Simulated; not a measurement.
## LaS: single point with PBE

LaS:

```
La S
1.0
     2.88331   -2.88610    0.00000
     2.88331    2.88610    0.00000
     0.00000    0.00000   18.01562
La S
4 4
Direct
  0.32458 0.67598 0.32241
  0.66657 0.32730 0.67874
  0.17761 0.82697 0.82292
  0.83070 0.16884 0.18041
  0.82479 0.17302 0.34458
  0.16853 0.82134 0.66119
  0.68010 0.31982 0.84060
  0.32467 0.67735 0.16197
```

The cell comes from a database or a generator and needn't be the stable form of this composition.

The cell isn't the ideal one: atoms moved at random, drawn with an rms of 0.05 Å.

```yaml
Program: an electronic-structure code
Task: single point
Functional: PBE
Potentials_or_basis: built-in PAW
Cutoff: "420 eV (not typed: the program's choice for these potentials)"
k_mesh: 7 × 7 × 2
Occupations: fermi-dirac, width 0.05 eV
Spin: no spin polarisation
```

```json
{
  "Pressure": "0.1 GPa",
  "Largest force": "0.305 eV/Å",
  "Band gap on the k mesh": "none (metal or under the smearing width)"
}
```

Forces on the atoms (eV/Å):
```
La  -0.043 -0.072  0.218
La  -0.036 -0.184  0.044
La  -0.117 -0.135 -0.044
La   0.040  0.283  0.107
S    0.043  0.036 -0.156
S    0.080  0.128 -0.091
S    0.072  0.177  0.090
S   -0.040 -0.233 -0.168
```

Stress tensor (GPa, compression positive):
```
 0.19 -0.01 -0.05
-0.01  0.11  0.06
-0.05  0.06  0.03
```

Levels at points of the mesh, in eV from the Fermi level:
```tsv
k point	band 32	band 33	band 34	band 35	band 36	band 37
(0.00, 0.00, 0.00)	-2.84	-1.57	-1.56	-0.30	-0.24	0.08
(0.00, 0.00, -0.50)	-2.84	-1.57	-1.56	-0.30	-0.24	0.36
```

It took 22 s on 4 threads of Arm Neoverse V2 (shared host), peak memory 0.89 GiB.

The run has no spin-orbit coupling, so splittings on La are missing.
